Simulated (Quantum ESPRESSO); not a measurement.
# SnS (Pnma) in Quantum ESPRESSO: a series of runs, part 2 of 2

Quantum ESPRESSO 7.5.

## (3) Band structure, PBEsol

Input file pw.in:

```
&CONTROL
  calculation = 'scf'
  prefix = 'pwscf'
  outdir = './tmp'
  pseudo_dir = './pseudo'
  tprnfor = .true.
  tstress = .true.
  disk_io = 'low'
/
&SYSTEM
  ibrav = 0
  celldm(1) = 8
  nat = 8
  ntyp = 2
  ecutwfc = 68
  ecutrho = 544
  nbnd = 52
  occupations = 'smearing'
  smearing = 'fd'
  degauss = 0.00367493
/
&ELECTRONS
  conv_thr = 1.6d-09
  electron_maxstep = 120
  mixing_beta = 0.5
/
ATOMIC_SPECIES
Sn   118.7100 sn_pbesol_v1.4.uspp.F.UPF
S     32.0600 s_pbesol_v1.4.uspp.F.UPF
CELL_PARAMETERS alat
  2.6456165744761   0.0000000000000   0.0000000000000
  0.0000000000000   0.9417922573604   0.0000000000000
  0.0000000000000   0.0000000000000   1.0237591280160
ATOMIC_POSITIONS crystal
Sn     0.8806000000    0.7500000000    0.8802000000
Sn     0.6194000000    0.2500000000    0.3802000000
Sn     0.3806000000    0.7500000000    0.6198000000
Sn     0.1194000000    0.2500000000    0.1198000000
S      0.1492000000    0.7500000000    0.5207000000
S      0.3508000000    0.2500000000    0.0207000000
S      0.6492000000    0.7500000000    0.9793000000
S      0.8508000000    0.2500000000    0.4793000000
K_POINTS automatic
3 7 6 0 0 0
```

Input file bands.in:

```
&CONTROL
  calculation = 'bands'
  prefix = 'pwscf'
  outdir = './tmp'
  pseudo_dir = './pseudo'
  disk_io = 'low'
  verbosity = 'high'
/
&SYSTEM
  ibrav = 0
  celldm(1) = 8
  nat = 8
  ntyp = 2
  ecutwfc = 68
  ecutrho = 544
  nbnd = 52
  occupations = 'smearing'
  smearing = 'fd'
  degauss = 0.00367493
/
&ELECTRONS
  conv_thr = 1d-08
  electron_maxstep = 120
  mixing_beta = 0.5
  diago_full_acc = .true.
  startingwfc = 'random'
/
ATOMIC_SPECIES
Sn   118.7100 sn_pbesol_v1.4.uspp.F.UPF
S     32.0600 s_pbesol_v1.4.uspp.F.UPF
CELL_PARAMETERS alat
  2.6456165744761   0.0000000000000   0.0000000000000
  0.0000000000000   0.9417922573604   0.0000000000000
  0.0000000000000   0.0000000000000   1.0237591280160
ATOMIC_POSITIONS crystal
Sn     0.8806000000    0.7500000000    0.8802000000
Sn     0.6194000000    0.2500000000    0.3802000000
Sn     0.3806000000    0.7500000000    0.6198000000
Sn     0.1194000000    0.2500000000    0.1198000000
S      0.1492000000    0.7500000000    0.5207000000
S      0.3508000000    0.2500000000    0.0207000000
S      0.6492000000    0.7500000000    0.9793000000
S      0.8508000000    0.2500000000    0.4793000000
K_POINTS crystal
60
 0.0000000000  0.0000000000  0.0000000000 1
 0.0000000000  0.0833333333  0.0000000000 1
 0.0000000000  0.1666666667  0.0000000000 1
 0.0000000000  0.2500000000  0.0000000000 1
 0.0000000000  0.3333333333  0.0000000000 1
 0.0000000000  0.4166666667  0.0000000000 1
 0.0000000000  0.5000000000  0.0000000000 1
 0.0000000000  0.5000000000  0.1000000000 1
 0.0000000000  0.5000000000  0.2000000000 1
 0.0000000000  0.5000000000  0.3000000000 1
 0.0000000000  0.5000000000  0.4000000000 1
 0.0000000000  0.5000000000  0.5000000000 1
 0.0000000000  0.4166666667  0.5000000000 1
 0.0000000000  0.3333333333  0.5000000000 1
 0.0000000000  0.2500000000  0.5000000000 1
 0.0000000000  0.1666666667  0.5000000000 1
 0.0000000000  0.0833333333  0.5000000000 1
 0.0000000000  0.0000000000  0.5000000000 1
 0.0000000000  0.0000000000  0.4000000000 1
 0.0000000000  0.0000000000  0.3000000000 1
 0.0000000000  0.0000000000  0.2000000000 1
 0.0000000000  0.0000000000  0.1000000000 1
 0.0000000000  0.0000000000  0.0000000000 1
 0.2500000000  0.0000000000  0.0000000000 1
 0.5000000000  0.0000000000  0.0000000000 1
 0.5000000000  0.0833333333  0.0000000000 1
 0.5000000000  0.1666666667  0.0000000000 1
 0.5000000000  0.2500000000  0.0000000000 1
 0.5000000000  0.3333333333  0.0000000000 1
 0.5000000000  0.4166666667  0.0000000000 1
 0.5000000000  0.5000000000  0.0000000000 1
 0.5000000000  0.5000000000  0.0833333333 1
 0.5000000000  0.5000000000  0.1666666667 1
 0.5000000000  0.5000000000  0.2500000000 1
 0.5000000000  0.5000000000  0.3333333333 1
 0.5000000000  0.5000000000  0.4166666667 1
 0.5000000000  0.5000000000  0.5000000000 1
 0.5000000000  0.4285714286  0.5000000000 1
 0.5000000000  0.3571428571  0.5000000000 1
 0.5000000000  0.2857142857  0.5000000000 1
 0.5000000000  0.2142857143  0.5000000000 1
 0.5000000000  0.1428571429  0.5000000000 1
 0.5000000000  0.0714285714  0.5000000000 1
 0.5000000000  0.0000000000  0.5000000000 1
 0.5000000000  0.0000000000  0.4285714286 1
 0.5000000000  0.0000000000  0.3571428571 1
 0.5000000000  0.0000000000  0.2857142857 1
 0.5000000000  0.0000000000  0.2142857143 1
 0.5000000000  0.0000000000  0.1428571429 1
 0.5000000000  0.0000000000  0.0714285714 1
 0.5000000000  0.0000000000  0.0000000000 1
 0.0000000000  0.0000000000  0.5000000000 1
 0.2500000000  0.0000000000  0.5000000000 1
 0.5000000000  0.0000000000  0.5000000000 1
 0.5000000000  0.5000000000  0.0000000000 1
 0.2500000000  0.5000000000  0.0000000000 1
 0.0000000000  0.5000000000  0.0000000000 1
 0.0000000000  0.5000000000  0.5000000000 1
 0.2500000000  0.5000000000  0.5000000000 1
 0.5000000000  0.5000000000  0.5000000000 1
```

Potentials or basis: GBRV 1.5 PBEsol.

On the command line:

```console
$ OMP_NUM_THREADS=1 mpirun -n 2 pw.x -nk 2 -in pw.in > pw.out
$ OMP_NUM_THREADS=1 mpirun -n 2 pw.x -nk 2 -in bands.in > bands.out
```

pw.out:

```text
This program is part of the open-source Quantum ESPRESSO suite
     for quantum simulation of materials; please cite
[... 13 lines left out ...]
     --------------------
     sticks:   dense  smooth     PW     G-vecs:    dense   smooth      PW
     Sum        6891    3445    991               279791    98931   14965

     Using Slab Decomposition

     bravais-lattice index     =            0
     lattice parameter (alat)  =       8.0000  a.u.
     unit-cell volume          =    1306.0198 (a.u.)^3
     number of atoms/cell      =            8
     number of atomic types    =            2
     number of electrons       =        80.00
     number of Kohn-Sham states=           52
     kinetic-energy cutoff     =      68.0000  Ry
     charge density cutoff     =     544.0000  Ry
     scf convergence threshold =      1.6E-09
     mixing beta               =       0.5000
     number of iterations used =            8  plain     mixing
     Exchange-correlation= SLA  PW   PSX  PSC
                           (   1   4  10   8   0   0   0)

     celldm(1)=   8.000000  celldm(2)=   0.000000  celldm(3)=   0.000000
     celldm(4)=   0.000000  celldm(5)=   0.000000  celldm(6)=   0.000000

     crystal axes: (cart. coord. in units of alat)
               a(1) = (   2.645617   0.000000   0.000000 )
               a(2) = (   0.000000   0.941792   0.000000 )
               a(3) = (   0.000000   0.000000   1.023759 )

     reciprocal axes: (cart. coord. in units 2 pi/alat)
               b(1) = (  0.377984  0.000000  0.000000 )
               b(2) = (  0.000000  1.061805  0.000000 )
               b(3) = (  0.000000  0.000000  0.976792 )

     PseudoPot. # 1 for Sn read from file:
     sn_pbesol_v1.4.uspp.F.UPF
     Pseudo is Ultrasoft + core correction, Zval = 14.0
     Generated by new atomic code, or converted to UPF format
     Using radial grid of  891 points,  6 beta functions with:
                l(1) =   0
                l(2) =   0
                l(3) =   1
                l(4) =   1
[... 34 lines left out ...]
         7        S      tau(   7) = (   1.7175343   0.7063442   1.0025673  )
         8        S      tau(   8) = (   2.2508906   0.2354481   0.4906878  )

     number of k points=    32  Fermi-Dirac smearing, width (Ry)=  0.0037
                       cart. coord. in units 2pi/alat
        k(    1) = (   0.0000000   0.0000000   0.0000000), wk =   0.0158730
        k(    2) = (   0.0000000   0.0000000   0.1627987), wk =   0.0317460
        k(    3) = (   0.0000000   0.0000000   0.3255974), wk =   0.0317460
        k(    4) = (   0.0000000   0.0000000  -0.4883961), wk =   0.0158730
        k(    5) = (   0.0000000   0.1516865   0.0000000), wk =   0.0317460
        k(    6) = (   0.0000000   0.1516865   0.1627987), wk =   0.0634921
[... 24 lines left out ...]
        k(   31) = (   0.1259946   0.4550594   0.3255974), wk =   0.1269841
        k(   32) = (   0.1259946   0.4550594  -0.4883961), wk =   0.0634921

     Dense  grid:   279791 G-vectors     FFT dimensions: ( 160,  60,  64)

     Smooth grid:    98931 G-vectors     FFT dimensions: ( 120,  40,  48)

     Initial potential from superposition of free atoms

     starting charge      75.9997, renormalised to      80.0000
     Starting wfcs are   52 randomized atomic wfcs

     Self-consistent Calculation

     iteration #  1     ecut=    68.00 Ry     beta= 0.50
     Davidson diagonalization with overlap
     ethr =  1.00E-02,  avg # of iterations =  4.3

     total energy              =    -731.38356919 Ry
     estimated scf accuracy    <       2.51949458 Ry
[... 64 lines left out ...]
     iteration # 11     ecut=    68.00 Ry     beta= 0.50
     Davidson diagonalization with overlap
     ethr =  3.87E-12,  avg # of iterations =  7.1

     End of self-consistent calculation

          k = 0.0000 0.0000 0.0000 ( 12385 PWs)   bands (ev):

   -13.0561 -13.0368 -13.0333 -13.0244 -13.0214 -13.0159 -13.0158 -13.0114
   -13.0095 -13.0081 -13.0072 -12.9943 -12.9916 -12.9876 -12.9645 -12.9644
   -12.9518 -12.9507 -12.9461 -12.9334  -5.6891  -5.3611  -4.4078  -3.8983
     0.8867   1.9570   2.5694   3.4445   3.4664   4.5132   4.6196   4.6908
     4.9740   5.0193   5.7468   6.0415   6.2694   6.9695   7.3766   7.6361
     9.0305  10.9966  11.0355  11.1378  11.4621  11.8621  12.2268  13.0804
    13.1543  13.3784  13.7548  14.3372
[... 303 lines left out ...]
   -13.0536 -13.0536 -13.0480 -13.0480 -13.0147 -13.0147 -13.0085 -13.0085
   -12.9990 -12.9990 -12.9952 -12.9952 -12.9755 -12.9755 -12.9690 -12.9690
   -12.9462 -12.9462 -12.9395 -12.9395  -4.1851  -4.1851  -4.1096  -4.1096
     1.1349   1.1349   1.4855   1.4855   3.2139   3.2139   3.6382   3.6382
     4.2386   4.2386   4.7019   4.7019   6.1840   6.1840   6.7004   6.7004
    10.5763  10.5763  11.1255  11.1255  12.5291  12.5291  12.6783  12.6783
    14.3425  14.3425  14.5153  14.5153

     the Fermi energy is     8.5626 ev

!    total energy              =    -732.00576632 Ry
     estimated scf accuracy    <          6.8E-10 Ry
     smearing contrib. (-TS)   =      -0.00000066 Ry
     internal energy E=F+TS    =    -732.00576566 Ry

     The total energy is F=E-TS. E is the sum of the following terms:
     one-electron contribution =    -251.82952961 Ry
     hartree contribution      =     175.79045016 Ry
     xc contribution           =    -203.54793797 Ry
     ewald contribution        =    -452.41874825 Ry

     convergence has been achieved in  11 iterations

     Forces acting on atoms (cartesian axes, Ry/au):

     atom    1 type  1   force =     0.00151941    0.00000000    0.00091939
     atom    2 type  1   force =    -0.00151941    0.00000000    0.00091939
     atom    3 type  1   force =     0.00151941   -0.00000000   -0.00091939
     atom    4 type  1   force =    -0.00151941    0.00000000   -0.00091939
     atom    5 type  2   force =    -0.00246700    0.00000000    0.00120217
     atom    6 type  2   force =     0.00246700   -0.00000000    0.00120217
     atom    7 type  2   force =    -0.00246700    0.00000000   -0.00120217
     atom    8 type  2   force =     0.00246700    0.00000000   -0.00120217

     Total force =     0.006538     Total SCF correction =     0.000094

     Computing stress (Cartesian axis) and pressure

          total   stress  (Ry/bohr**3)                   (kbar)     P=       -9.32
  -0.00005067   0.00000000   0.00000000           -7.45        0.00        0.00
   0.00000000  -0.00006649   0.00000000            0.00       -9.78        0.00
   0.00000000   0.00000000  -0.00007285            0.00        0.00      -10.72

=------------------------------------------------------------------------------=
   JOB DONE.
=------------------------------------------------------------------------------=
```

Results:

* Free energy: -9959.4458 eV
* Pressure: -0.9 GPa
* Largest force: 0.071 eV/Å
* Band gap on the k mesh: 0.90 eV, indirect (least direct gap 0.94 eV)
* Band gap along the path: 0.79 eV, indirect (least direct gap 0.92 eV)

Forces on the atoms (eV/Å):
```
Sn   0.039  0.000  0.024
Sn  -0.039  0.000  0.024
Sn   0.039  0.000 -0.024
Sn  -0.039  0.000 -0.024
S   -0.063  0.000  0.031
S    0.063  0.000  0.031
S   -0.063  0.000 -0.031
S    0.063  0.000 -0.031
```

Levels at the corners of the path, in eV from the valence-band top:
```
point  band 37  band 38  band 39  band 40  band 41  band 42  band 43  band 44
    Γ    -1.83    -1.13    -0.72    -0.46     0.93     2.90     2.94     3.04
    X    -0.97    -0.97    -0.87    -0.87     1.26     1.26     1.68     1.68
    S    -2.35    -2.35    -1.40    -1.40     2.82     2.82     3.02     3.02
    Y    -0.93    -0.93    -0.05    -0.05     1.50     1.50     2.00     2.00
    Γ    -1.83    -1.13    -0.72    -0.46     0.93     2.90     2.94     3.04
    Z    -2.05    -2.05    -0.55    -0.55     2.63     2.63     2.71     2.71
    U    -1.03    -1.03    -1.03    -1.03     1.65     1.65     1.65     1.65
    R    -1.59    -1.59    -1.59    -1.59     2.65     2.65     2.65     2.65
    T    -0.71    -0.71     0.00     0.00     1.45     1.45     1.94     1.94
    Z    -2.05    -2.05    -0.55    -0.55     2.63     2.63     2.71     2.71
    Y    -0.93    -0.93    -0.05    -0.05     1.50     1.50     2.00     2.00
    T    -0.71    -0.71     0.00     0.00     1.45     1.45     1.94     1.94
    U    -1.03    -1.03    -1.03    -1.03     1.65     1.65     1.65     1.65
    X    -0.97    -0.97    -0.87    -0.87     1.26     1.26     1.68     1.68
    S    -2.35    -2.35    -1.40    -1.40     2.82     2.82     3.02     3.02
    R    -1.59    -1.59    -1.59    -1.59     2.65     2.65     2.65     2.65
```

Caveat: some levels on the path didn't converge; spin-orbit coupling is left out, which moves the levels of the heavy elements; the mesh misses the band edges, which the band path finds closer together.

## (4) Comparison with measurements

Step 2. A measured gap of SnS is 1.09 eV (indirect; 300 K; “Linear dichroism of the optical properties of SnS and SnSe van der Waals crystals”, 2024, arxiv:2409.17412); the calculated 0.84 eV misses it by -0.25 eV. 2 values of this kind are on record (1.09 to 1.16 eV); this one was drawn at random. Spin-orbit coupling on Sn is left out. The value is that of PBE, without temperature or zero-point motion. Semilocal functionals fall short of measured gaps as a rule.

Step 3. A measured gap of SnS is 1.16 eV (indirect; 20 K; “Linear dichroism of the optical properties of SnS and SnSe van der Waals crystals”, 2024, arxiv:2409.17412); the calculated 0.79 eV misses it by -0.37 eV. 2 values of this kind are on record (1.09 to 1.16 eV); this one was drawn at random. Spin-orbit coupling on Sn is left out. The value is that of PBEsol, without temperature or zero-point motion. Semilocal functionals fall short of measured gaps as a rule.
